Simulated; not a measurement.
TaCuN2: the effect of functional

Crystal: TaCuN2.

```xyz
4
Lattice="1.5468 0.8931 5.7341 -1.5468 0.8931 5.7341 0.0000 -1.7861 5.7341" Properties=species:S:1:pos:R:3 pbc="T T T"
Ta    0.0000    0.0000    8.6012
Cu    0.0000    0.0000    0.0000
N     0.0000    0.0000   15.1552
N     0.0000    0.0000    2.0471
```

The cell isn't the ideal one: volume scaled by 0.96.

Alike in all runs:

```yaml
Program: an electronic-structure code
Task: single point
Potentials_or_basis: built-in PAW
k_mesh: 10 × 10 × 10
Occupations: fermi-dirac, width 0.05 eV
Spin: no spin polarisation
```

```tsv
functional	cutoff	gap on the mesh (eV)	pressure (GPa)	largest force (eV/Å)
LDA	420 eV (not typed: the program's choice for these potentials)	0.92	24.2	7.23
PBEsol	420 eV (not typed: the program's choice for these potentials)	?	?	?
r2SCAN	500 eV (not typed: the program's choice for these potentials)	1.32	33.5	7.66
```

Question: What does the run with functional PBEsol give?

Answer: gap on the mesh 0.94 eV; pressure 29.6 GPa; largest force 7.33 eV/Å.

Caveats: spin-orbit coupling is left out, which moves the levels of the heavy elements; the PAW data sets come from PBE, with cores solved anew for the run's functional, which leaves a small shift of forces and pressure; forces of over 1 eV/Å show positions far from the minimum, so gaps and moduli don't describe the material at rest.

A k mesh can miss the band edges.

Wall times with 4 atoms in the input: LDA single point, 6.4 s on 2 threads of Arm Neoverse N1; PBEsol single point, 8.2 s on 2 threads of Arm Neoverse N1; r2SCAN single point, 11 s on 2 threads of Intel Xeon at 2.7 GHz. The times give a sense of scale, and aren't a controlled comparison. The hosts were shared with other jobs. The program was a development build.
